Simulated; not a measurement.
PbS (R3m) from a database of computed structures (r2SCAN+rVV10 geometry), in the program:

Space group R3m:H (No. 160). a = 4.201 Å, b = 4.201 Å, c = 10.291 Å, α = 90.00°, β = 90.00°, γ = 120.00°

| atom | site | symmetry | x | y | z |
| --- | --- | --- | --- | --- | --- |
| Pb | 3a | 3m | 0.0000 | 0.0000 | 0.0219 |
| S | 3a | 3m | 0.3333 | 0.6667 | 0.1892 |

G0W0@r2SCAN with 197 empty bands, a screening cutoff of 140 eV and a 4×4×4 mesh (PAW, contour deformation) gives 0.688 eV over the mesh points, from an r2SCAN gap of 0.632 eV; it sums over 207 bands with 181 plane waves in the screening and a wave cutoff of 500 eV. G0W0 values are finite-basis, finite-mesh values. The values are computed, spin-unpolarised, and not measurements.

Task: Estimate the gap with empty bands 85, screening cutoff 80 eV.

Result: 0.568 eV (-0.120 eV), from a Kohn-Sham gap of 0.632 eV.

Task: Estimate the gap with empty bands 362, screening cutoff 210 eV.

Result: 0.792 eV (+0.104 eV), from a Kohn-Sham gap of 0.632 eV.

Spin-orbit coupling is left out; in compounds of Pb, Bi, Tl or Hg it can lower a gap by up to about 1 eV, split its edges or invert the bands.

Time and hardware: 3 timed runs behind this (inputs of 2 atoms) took 38 s to 8.9 min of wall time each, on 2 threads of Arm Neoverse N1. Launch command: `dft run input.yaml --threads 2 --pin off --max-ram 3686MiB --backend cpu --events-out ev --progress --plain --runs-dir out`. The hosts were shared, and the program was a development build.
